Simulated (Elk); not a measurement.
TiCo3 (Pm-3m): spin–orbit coupling with moments along z; Kerr spectrum broadened by 0.4 eV

The calculation used DFT, LDA (Perdew-Wang), all-electron APW+lo, Dirac cores, scalar-relativistic bands with second-variational spin-orbit coupling in Elk.

Command: `OMP_NUM_THREADS=2 elk`

```
tasks
  0
  15

xctype
  3

rgkmax
  7.5

gmaxvr
  14.0

lmaxapw
  9

lmaxo
  7

lmaxi
  2

nrmtscf
  1.5

nempty
  14

epspot
  1e-06

epsengy
  1e-05

maxscl
  160

lradstp
  4

swidth
  0.0018375

reducebf
  0.5

spinpol
  .true.

cmagz
  .true.

spinorb
  .true.

sppath
  './'

avec
  6.74821199104 0.00000000000 0.00000000000
  0.00000000000 6.74821199104 0.00000000000
  0.00000000000 0.00000000000 6.74821199104

atoms
  2
  'Ti.in'
  1
  0.000000000000 0.000000000000 0.000000000000   0.00000 0.00000 0.00000
  'Co.in'
  3
  0.000000000000 0.500000000000 0.500000000000   0.00000 0.00000 -0.50000
  0.500000000000 0.000000000000 0.500000000000   0.00000 0.00000 -0.50000
  0.500000000000 0.500000000000 0.000000000000   0.00000 0.00000 -0.50000

ngridk
  8 8 8

wplot
  90 100 1
  0 0.33
```

Muffin-tin radii in the species files: Co 2.19, Ti 2.19 bohr. Elk works in atomic units; in this build a moment starts against its seed field.

Run 2 in the same folder changes elk.in so:

```diff
 tasks
-  0
+  1
   15
+  120
 
 epspot
-  1e-06
+  0.0001
 
 epsengy
-  1e-05
+  0.001
 
 maxscl
-  160
+  25
 
 ngridk
-  8 8 8
+  13 13 13
```

Run 3 in the same folder changes elk.in so:

```diff
 tasks
-  1
-  15
-  120
+  122
 
 swidth
-  0.0018375
+  0.0147
 
 spinorb
+  .true.
+
+intraband
   .true.
```

LSJ.OUT:

```
Expectation values are computed only over the muffin-tin

Species : 1 (Ti)
 atom : 1
  L :   0.2575941245E-18  0.4940568892E-19  0.1536372339E-02
  S :  -0.7697439050E-20  0.3901470868E-20 -0.3023187937E-01
  J :   0.2498966855E-18  0.5330715978E-19 -0.2869550703E-01

Species : 2 (Co)
 atom : 1
  L :   0.2071451345E-18 -0.5663036415E-18  0.1412290835E-01
  S :   0.5272761033E-20  0.2256947761E-19  0.1107405036    
  J :   0.2124178956E-18 -0.5437341639E-18  0.1248634119    
 atom : 2
  L :   0.5663036415E-18  0.2071451345E-18  0.1412290835E-01
  S :  -0.2256947761E-19  0.5272761033E-20  0.1107405036    
  J :   0.5437341639E-18  0.2124178956E-18  0.1248634119    
 atom : 3
  L :   0.1802852604E-17 -0.2685221402E-17  0.1169125181E-01
  S :  -0.8507899144E-20 -0.5792807222E-20  0.1107883056    
  J :   0.1794344705E-17 -0.2691014209E-17  0.1224795574
```

PLASMA_11.OUT:

```
  0.1659825675     : plasma frequency
```

INFO.OUT of the last self-consistent run:

```
┌─────────────────────────┐
│ Elk code version 11.2.3 │
└─────────────────────────┘

All units are atomic (Hartree, Bohr, etc.)

┌──────────────────────────────────────────┐
│ Ground-state run resuming from STATE.OUT │
└──────────────────────────────────────────┘

Lattice vectors :
   6.748211991       0.000000000       0.000000000
   0.000000000       6.748211991       0.000000000
   0.000000000       0.000000000       6.748211991

Reciprocal lattice vectors :
  0.9310889041       0.000000000       0.000000000
   0.000000000      0.9310889041       0.000000000
   0.000000000       0.000000000      0.9310889041

Unit cell volume      :    307.3025413
Brillouin zone volume :   0.8071856888

Muffin-tin inner radius fraction :   0.1000000000E-01

Nuclei treated as point charges

Species : 1 (Ti)
 parameters loaded from : Ti.in
 name : titanium
 nuclear charge    :   -22.00000000
 electronic charge :    22.00000000
 atomic mass :    87256.20317
 muffin-tin radius :    2.190000000
 number of radial points in muffin-tin :    749
 inner part over the whole radius :   0.9429636534E-02
 number on inner part of muffin-tin    :    529
 approximate nuclear radius :   0.6805665174E-04
 number of mesh points to nuclear radius :    259
 atomic positions (lattice), magnetic fields (Cartesian) :
  1 :   0.00000000  0.00000000  0.00000000    0.00000000  0.00000000  0.00000000

Species : 2 (Co)
 parameters loaded from : Co.in
 name : cobalt
 nuclear charge    :   -27.00000000
 electronic charge :    27.00000000
 atomic mass :    107428.6517
 muffin-tin radius :    2.190000000
 number of radial points in muffin-tin :    749
 inner part over the whole radius :   0.9965076240E-02
 number on inner part of muffin-tin    :    533
 approximate nuclear radius :   0.7243775530E-04
 number of mesh points to nuclear radius :    265
 atomic positions (lattice), magnetic fields (Cartesian) :
  1 :   0.00000000  0.50000000  0.50000000    0.00000000  0.00000000  0.00000000
  2 :   0.50000000  0.00000000  0.50000000    0.00000000  0.00000000  0.00000000
  3 :   0.50000000  0.50000000  0.00000000    0.00000000  0.00000000  0.00000000

Total number of atoms per unit cell :    4
Total muffin-tin volume :    175.9871447
 ratio of muffin-tin to unit cell volume :   0.5726836621

Spin treatment :
 spin-polarised
 spin-orbit coupling
 global magnetic field (Cartesian) :    0.000000000       0.000000000       0.000000000
 collinear magnetisation in z-direction

Number of Bravais lattice symmetries :   48
Number of crystal symmetries         :    8
Crystal has inversion symmetry
Real symmetric eigensolver will be used

k-point grid :     13    13    13
k-point offset :    0.000000000       0.000000000       0.000000000
k-point set is reduced with full crystal symmetry group
Total number of k-points :      301

Muffin-tin radius times maximum |G+k| :    7.500000000
 using average radius
Maximum |G+k| for APW functions       :    3.424657534
Maximum (1/2)|G+k|²                   :    5.864139613
Maximum |G| for potential and density :    14.00000000
Constant for pseudocharge density :    8
 order of it for each species :   15  15
 order of it for pair densities of each species (exact exchange by exxq0 0: 16) :   11  11
Radial integration step length :    4

G-vector grid sizes :     32    32    32
Number of G-vectors :    14243

Maximum angular momentum used for
 APW functions            :    9
 outer part of muffin-tin :    7
 inner part of muffin-tin :    2

Total nuclear charge    :   -103.0000000
Total core charge       :    46.00000000
Total valence charge    :    57.00000000
Total excess charge     :    0.000000000
Total electronic charge :    103.0000000

Effective Wigner radius, rₛ :   0.8930589062

Number of empty states         :     56
Total number of valence states :    170
Total number of core states    :     46

Third-order local-orbitals added for an l without core states : T
Total number of local-orbitals :     84

Exchange-correlation functional :      3     0     0
 Perdew-Wang/Ceperley-Alder, Phys. Rev. B 45, 13244 (1992)
 gradient requirement :    0
 local density approximation (LDA)

Smearing type :    3
 Fermi-Dirac
Smearing width :   0.1837500000E-02
Effective electronic temperature (K) :    580.2366081

Mixing type :    3
 Broyden mixing, J. Phys. A: Math. Gen. 17, L317 (1984)

Potential read in from STATE.OUT

┌──────────────────────────────┐
│ Self-consistent loop started │
└──────────────────────────────┘

┌─────────────────┐
│ Loop number : 1 │
└─────────────────┘

Energies :
 Fermi                       :     0.34441913933910
 sum of occupied eigenvalues :     -2896.8735260954
 electron kinetic            :      5092.5550436004
 core electron kinetic       :      4617.0031178330
 Coulomb                     :     -9905.7296977274
 Coulomb potential           :     -7708.5683538140
 nuclear-nuclear             :     -904.12671575117
 electron-nuclear            :     -10328.613436641
 Hartree                     :      1327.0104546645
 Madelung                    :     -6051.4455208204
 xc potential                :     -280.85689060986
 xc effective B-field        :    -0.33152935535771E-02
 external B-field            :      0.0000000000000
 exchange                    :     -203.48621355635
 correlation                 :     -8.8402650863098
 electron entropic           :    -0.16960001734155E-02
 total energy                :     -5025.5028287698
 (external B-field energy excluded from total)

Density of states at Fermi energy :    152.0166444
 (states/Hartree/unit cell)

Estimated indirect band gap :   0.2932509210E-03
 from k-point 116 to k-point 59
Estimated direct band gap   :   0.1031685497E-02
 at k-point 102

Charges :
 core                        :    46.00000000
 valence                     :    57.00000000
 interstitial                :    5.394729619
 muffin-tins (core leakage)
  species : 1 (Ti)
   atom 1                    :    20.06421316     ( -0.7340582115E-06)
  species : 2 (Co)
   atom 1                    :    25.84704036     (  0.1457863898E-02)
   atom 2                    :    25.84704036     (  0.1457863898E-02)
   atom 3                    :    25.84697650     (  0.1457868692E-02)
 total in muffin-tins        :    97.60527038
 total calculated charge     :    102.9950622
 total charge                :    103.0000000
 error                       :   0.4937760012E-02

Moments :
 interstitial                :  -0.2663108928E-01
 muffin-tins
  species : 1 (Ti)
   atom 1                    :  -0.6278753851E-01
  species : 2 (Co)
   atom 1                    :   0.2243315503
   atom 2                    :   0.2243315503
   atom 3                    :   0.2243866525
 total in muffin-tins        :   0.6102622145
 total moment                :   0.5836311252

┌─────────────────┐
│ Loop number : 2 │
└─────────────────┘

Energies :
 Fermi                       :     0.34440164405940
 sum of occupied eigenvalues :     -2896.8751492926
 electron kinetic            :      5092.5741049900
 core electron kinetic       :      4617.0089215926
 Coulomb                     :     -9905.7387817570
 Coulomb potential           :     -7708.5600347577
 nuclear-nuclear             :     -904.12671575117
 electron-nuclear            :     -10328.639982428
 Hartree                     :      1327.0279164221
 Madelung                    :     -6051.4587643781
 xc potential                :     -280.88589774102
 xc effective B-field        :    -0.33142915833721E-02
 external B-field            :      0.0000000000000
 exchange                    :     -203.48714964158
 correlation                 :     -8.8402919113398
 electron entropic           :    -0.16961724419281E-02
 total energy                :     -5025.4938144923
 (external B-field energy excluded from total)

Density of states at Fermi energy :    152.0262096
 (states/Hartree/unit cell)

Estimated indirect band gap :   0.2872931053E-03
 from k-point 116 to k-point 59
Estimated direct band gap   :   0.1039292751E-02
 at k-point 102

Charges :
 core                        :    46.00000000
 valence                     :    57.00000000
 interstitial                :    5.394331002
 muffin-tins (core leakage)
  species : 1 (Ti)
   atom 1                    :    20.06350204     ( -0.7340592756E-06)
  species : 2 (Co)
   atom 1                    :    25.84740713     (  0.1457826331E-02)
   atom 2                    :    25.84740713     (  0.1457826331E-02)
   atom 3                    :    25.84735270     (  0.1457830797E-02)
 total in muffin-tins        :    97.60566900
 total calculated charge     :    102.9950624
 total charge                :    103.0000000
 error                       :   0.4937640078E-02

Moments :
 interstitial                :  -0.2661922486E-01
 muffin-tins
  species : 1 (Ti)
   atom 1                    :  -0.6274986956E-01
  species : 2 (Co)
   atom 1                    :   0.2243058342
   atom 2                    :   0.2243058342
   atom 3                    :   0.2243595201
 total in muffin-tins        :   0.6102213189
 total moment                :   0.5836020940

RMS change in Kohn-Sham potential (target) :   0.2319776170E-02 (  0.1000000000E-03)
Absolute change in total energy (target)   :   0.9014277511E-02 (  0.1000000000E-02)

[... loops left out ...]

┌─────────────────┐
│ Loop number : 8 │
└─────────────────┘

Energies :
 Fermi                       :     0.34426715796664
 sum of occupied eigenvalues :     -2896.8872778468
 electron kinetic            :      5092.6563723581
 core electron kinetic       :      4617.0021001329
 Coulomb                     :     -9905.8222448855
 Coulomb potential           :     -7708.4827789996
 nuclear-nuclear             :     -904.12671575117
 electron-nuclear            :     -10328.885156996
 Hartree                     :      1327.1896278621
 Madelung                    :     -6051.5808553857
 xc potential                :     -281.05762054986
 xc effective B-field        :    -0.32444159243930E-02
 external B-field            :      0.0000000000000
 exchange                    :     -203.49598163977
 correlation                 :     -8.8405565745373
 electron entropic           :    -0.16972784511982E-02
 total energy                :     -5025.5041080202
 (external B-field energy excluded from total)

Density of states at Fermi energy :    152.0717603
 (states/Hartree/unit cell)

Estimated indirect band gap :   0.2006662765E-03
 from k-point 116 to k-point 59
Estimated direct band gap   :   0.1124540536E-02
 at k-point 102

Charges :
 core                        :    46.00000000
 valence                     :    57.00000000
 interstitial                :    5.390210059
 muffin-tins (core leakage)
  species : 1 (Ti)
   atom 1                    :    20.05845463     ( -0.7340592276E-06)
  species : 2 (Co)
   atom 1                    :    25.85044615     (  0.1457427527E-02)
   atom 2                    :    25.85044615     (  0.1457427527E-02)
   atom 3                    :    25.85044301     (  0.1457430467E-02)
 total in muffin-tins        :    97.60978994
 total calculated charge     :    102.9950635
 total charge                :    103.0000000
 error                       :   0.4936533761E-02

Moments :
 interstitial                :  -0.2530077556E-01
 muffin-tins
  species : 1 (Ti)
   atom 1                    :  -0.6080703181E-01
  species : 2 (Co)
   atom 1                    :   0.2221064103
   atom 2                    :   0.2221064103
   atom 3                    :   0.2221824866
 total in muffin-tins        :   0.6055882753
 total moment                :   0.5802874997

RMS change in Kohn-Sham potential (target) :   0.5274467239E-04 (  0.1000000000E-03)
Absolute change in total energy (target)   :   0.2352941156E-03 (  0.1000000000E-02)

Convergence targets achieved

┌─────────────────┐
│ Loop number : 9 │
└─────────────────┘

Energies :
 Fermi                       :     0.34427210374033
 sum of occupied eigenvalues :     -2896.8863143692
 electron kinetic            :      5092.6555276288
 core electron kinetic       :      4617.0023052881
 Coulomb                     :     -9905.8208720679
 Coulomb potential           :     -7708.4833544771
 nuclear-nuclear             :     -904.12671575117
 electron-nuclear            :     -10328.881844694
 Hartree                     :      1327.1876883776
 Madelung                    :     -6051.5791948294
 xc potential                :     -281.05525444787
 xc effective B-field        :    -0.32257376629559E-02
 external B-field            :      0.0000000000000
 exchange                    :     -203.49586219983
 correlation                 :     -8.8405551354536
 electron entropic           :    -0.16973169782444E-02
 total energy                :     -5025.5034590914
 (external B-field energy excluded from total)

Density of states at Fermi energy :    152.0726980
 (states/Hartree/unit cell)

Estimated indirect band gap :   0.3330253838E-04
 from k-point 54 to k-point 180
Estimated direct band gap   :   0.1140592200E-02
 at k-point 102

Charges :
 core                        :    46.00000000
 valence                     :    57.00000000
 interstitial                :    5.390241294
 muffin-tins (core leakage)
  species : 1 (Ti)
   atom 1                    :    20.05851002     ( -0.7340596895E-06)
  species : 2 (Co)
   atom 1                    :    25.85042131     (  0.1457433446E-02)
   atom 2                    :    25.85042131     (  0.1457433446E-02)
   atom 3                    :    25.85040606     (  0.1457436787E-02)
 total in muffin-tins        :    97.60975871
 total calculated charge     :    102.9950634
 total charge                :    103.0000000
 error                       :   0.4936575291E-02

Moments :
 interstitial                :  -0.2508351765E-01
 muffin-tins
  species : 1 (Ti)
   atom 1                    :  -0.6046313316E-01
  species : 2 (Co)
   atom 1                    :   0.2214711362
   atom 2                    :   0.2214711362
   atom 3                    :   0.2215568747
 total in muffin-tins        :   0.6040360140
 total moment                :   0.5789524963

┌──────────────────────────────┐
│ Self-consistent loop stopped │
└──────────────────────────────┘

Warning : core states of species 2 leak from the muffin-tin :   0.1457436787E-02

Wrote STATE.OUT
```

Site moments (μB): Ti1 -0.06, Co2 0.22, Co3 0.22, Co4 0.22. Cell moment 0.58 μB.

Elk makes no search for lower states. An unnamed-code run of the same cell ends with similar spin moments, but no second code checked the orbital moments or the optical spectrum, which moves with the basis, the empty states and the mesh. These are results for the start and cell typed. The real compound can order otherwise, in a larger cell, or not at all, since semilocal functionals without spin fluctuations often overstate magnetism; near a collapse of the moment, mesh and smearing move it by tens of per cent.

It took 25 min on 2 threads of Arm Neoverse V1, on a shared host, peak memory 0.91 GiB.
